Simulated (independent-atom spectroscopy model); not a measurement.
## InAgSe₂: neutron scattering length density

Material: InAgSe₂, density 5.841 g/cm³ (from a cell in the Crystallography Open Database). Computed from tabulated neutron scattering lengths and cross sections; absorption goes as the wavelength, and magnetic scattering is left out. The compound holds a resonant absorber, so the scattering length and the 1/v rule are uncertain.

Input settings:

```yaml
task: "neutron"
elements: ["In", "Ag", "Se"]
counts: [1, 1, 2]
density: 5.841   # g/cm^3
wavelength: 4.0   # A
hydrogen: "none present"
```

Wavelength 4 Å.

```
Scattering length density                                : 2.40 × 10⁻⁶ Å⁻²
Absorption coefficient                                   : 5.77 cm⁻¹
Incoherent coefficient                                   : 0.0163 cm⁻¹
N × coherent cross section (no crystal structure)        : 0.207 cm⁻¹
1/e length, absorption and incoherent                    : 1.73 mm
X-ray scattering length density at Cu Kα (rₑNΣf₁, Henke) : 42.4 × 10⁻⁶ Å⁻²
```
